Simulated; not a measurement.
The system is Bi2Pd (Urvantsevite).

```
CELL_PARAMETERS angstrom
-1.68100 1.68100 6.49150
1.68100 -1.68100 6.49150
1.68100 1.68100 -6.49150
ATOMIC_POSITIONS crystal
Bi 0.63700 0.63700 0.00000
Bi 0.36300 0.36300 0.00000
Pd 0.00000 0.00000 0.00000
```

Program: an electronic-structure code. Alike in all runs: potentials or basis built-in PAW; cell as given. Hardware: 2 threads of Intel(R) Xeon(R) Platinum 8488C (Sapphire Rapids), with other jobs on the host.

Q: Order these runs on this cell by their wall time, lowest first.
A. task single point; level PBE; spin off; k mesh 11 × 11 × 11; cutoff (eV) 420; smearing gaussian 0.016 eV
B. task band structure; level r2SCAN; spin SOC, no magnetisation; k mesh 8 × 8 × 8; cutoff (eV) 500; smearing fermi-dirac 0.05 eV; points for each segment of the path 14
C. task band structure; level r2SCAN; spin off; k mesh 11 × 11 × 11; cutoff (eV) 500; smearing fermi-dirac 0.05 eV; points for each segment of the path 14

A: A (3.9 s), C (15 s), B (120 s).
